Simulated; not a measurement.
**Zn on a Ga site in GaN**

Level of theory: DFT PBEsol, scalar-relativistic, plane waves, PAW. Settings: 420 eV cutoff, 2×2×2 k-mesh, shifted by half a step, Gaussian smearing of 0.01 eV, collinear spin in charge 0 alone.

Host crystal, relaxed:

```
CELL_PARAMETERS angstrom
3.18281 0.00000 0.00000
-1.59141 2.75640 0.00000
0.00000 0.00000 5.18521
ATOMIC_POSITIONS crystal
Ga 0.66667 0.33333 0.49918
Ga 0.33333 0.66667 0.99918
N 0.66667 0.33333 0.87582
N 0.33333 0.66667 0.37582
```

Supercell of 36 atoms, rows in host cell vectors: 2 1 -1; -1 -2 -1; -1 1 -1. Atoms relax at the host's cell from a start displaced at random by 0.06 Å near the defect, so other minima may exist. The cell is small, so energies carry finite-size errors of tenths of an eV. The host's Kohn–Sham gap is 1.88 eV. Atoms are taken from and returned to the elements' standard states. Charged cells are corrected for image charges with the computed static dielectric tensor (mean 10.5) and aligned with the host's potential at far atoms (alignment terms reach 0.05 eV). No band-filling term is added, and the Fermi level counts from the host's valence band top.

Defect: Zn on a Ga site at (0.667, 0.333, 0.499) of the host cell.

(1) What is the formation energy of the neutral defect?

(2) Does the neutral defect carry a moment, and how do its surroundings relax?

(3) Charges 0, -1 were computed. Which is stable where in the gap?

## Answers

(1) 2.46 eV.

(2) It changes the cell's moment by 1.00 μB. The nearest neighbours before are 4 N at 1.95 Å; after relaxation the atoms near the site are 1 N at 1.99 Å, 3 N at 2.01 Å; the largest move is 0.06 Å.

(3) Among the charges computed the stable one is 0 at the valence band top, changing to -1 at 0.25 eV. In charge 0 the cell has partly filled bands: a level of the defect may be part filled, the carrier may sit in the host's bands, or levels may cross between the k points, so transitions that involve it are doubtful. Levels between neighbouring charges: (0/-1) 0.25 eV.

Cost: 3 runs of about 40 core-minutes in all, on AMD EPYC (Zen 3) (shared hosts).